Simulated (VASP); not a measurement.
Input of a VASP 6.6.1 run:

Contents of POSCAR:

```
BAs
1.0
    0.1101138900      2.4164211600      2.5149654300
    2.2863706500      0.0913426500      2.5337366700
    2.2675759600      2.4163977200      0.1101373300
B As
1 1
Direct
    0.0160052000      0.9842812400      0.9812107100
    0.7339948000      0.7657187600      0.7687892900
```

File INCAR.step1:

```
PREC = Accurate
ENCUT = 600
EDIFF = 1E-8
ISMEAR = 0
SIGMA = 0.02
LREAL = F
LASPH = T
NELM = 80
ALGO = Fast
ISIF = 3
LWAVE = F
LCHARG = F
GGA = PE
IBRION = 2
NSW = 40
EDIFFG = -0.002
```

Contents of INCAR.step2:

```
PREC = Accurate
ENCUT = 600
EDIFF = 1E-8
ISMEAR = 0
SIGMA = 0.02
LREAL = F
LASPH = T
NELM = 80
ALGO = Fast
ISIF = 2
LWAVE = F
LCHARG = F
GGA = PE
IBRION = 8
NSW = 1
```

The input KPOINTS:

```
regular mesh
0
Gamma
  7 7 7
```

Potentials or basis: VASP PAW PBE potentials, release 64 (B, As).

Run with:

```console
$ cat potpaw_PBE.64/B/POTCAR potpaw_PBE.64/As/POTCAR > POTCAR
$ cp INCAR.step1 INCAR
$ mpirun -np 1 vasp_std > vasp.out
$ cp CONTCAR POSCAR
$ cp INCAR.step2 INCAR
$ mpirun -np 1 vasp_std > vasp.out
```

Question: Predict the highest phonon frequency at Γ, LO-TO splitting left out.

Answer: 680 cm⁻¹.

Question: Estimate the relaxed cell.

Answer: a = 3.406 Å, b = 3.406 Å, c = 3.406 Å, α = 60.00°, β = 59.99°, γ = 60.00°.

Question: Estimate the relaxed volume.

Answer: 13.97 Å³/atom.

Final structure:
```
CELL_PARAMETERS angstrom
-0.00522 2.40960 2.40714
2.40519 0.00369 2.41131
2.40569 2.41095 0.00199
ATOMIC_POSITIONS crystal
B 0.99998 0.00000 0.00000
As 0.75002 0.75000 0.75000
```

Run time: the PBE phonon run behind this took 7.9 min on one MPI rank of Intel Xeon Platinum 8488C (Sapphire Rapids). The host was shared with other jobs.
